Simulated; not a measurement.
**TaRu under changes of volume**

One of the cells (15.794 Å³/atom); the others are scaled copies at fixed shape and fractional positions:

```xyz
2
Lattice="3.0530 0.0000 0.0000 0.0000 3.0530 0.0000 0.0000 0.0000 3.3890" Properties=species:S:1:pos:R:3 pbc="T T T"
Ta    1.5265    1.5265    1.6945
Ru    0.0000    0.0000    0.0000
```

* Program: an electronic-structure code
* Functional: LDA
* Potentials or basis: built-in PAW
* Cutoff: 420 eV (not typed: the program's choice for these potentials)
* k mesh: 9 × 9 × 8
* Occupations: fermi-dirac, width 0.05 eV
* Spin: no spin polarisation

```tsv
volume (Å³/atom)	energy over the lowest point (meV/atom)	pressure (GPa)
14.846	6.82	6.7
15.162	0.00	0.3
15.478	5.08	-5.4
15.794	20.84	-10.5
16.110	?	?
16.426	80.00	-19.2
16.742	121.48	-22.8
```

**Question.** What does the run at 16.110 Å³/atom give?

**Answer.** Energy over the lowest point 46.15 meV/atom; pressure -15.1 GPa.

Worked out: A Birch-Murnaghan fit of order 3 (a polynomial in V^(-2/3)) to the other rows has its minimum at 15.18 Å³/atom with B0 = V·E''(V) = 288 GPa and B' = 4.4 at fixed shape and positions, which overstates the stiffness. It gives 46.15 meV/atom at 16.110 Å³/atom, against the run's 46.15, and -dE/dV = -15.1 GPa, against -15.1.

Energies are extrapolated to zero smearing.

Caveats: the PAW data sets come from PBE, with cores solved anew for the run's functional, which leaves a small shift of forces and pressure.

Timing: 7 timed runs behind this (LDA single point; inputs of 2 atoms) needed 6.8 to 8.8 s of wall time each (median 7.4 s), on 2 threads of Intel Xeon at 2.5 GHz (Skylake/Cascade Lake). Launch command: `dft run input.yaml --threads 2 --pin off --max-ram 5632MiB --backend cpu --events-out ev --progress --plain --runs-dir out`. The hosts were shared, and the program was a development build.
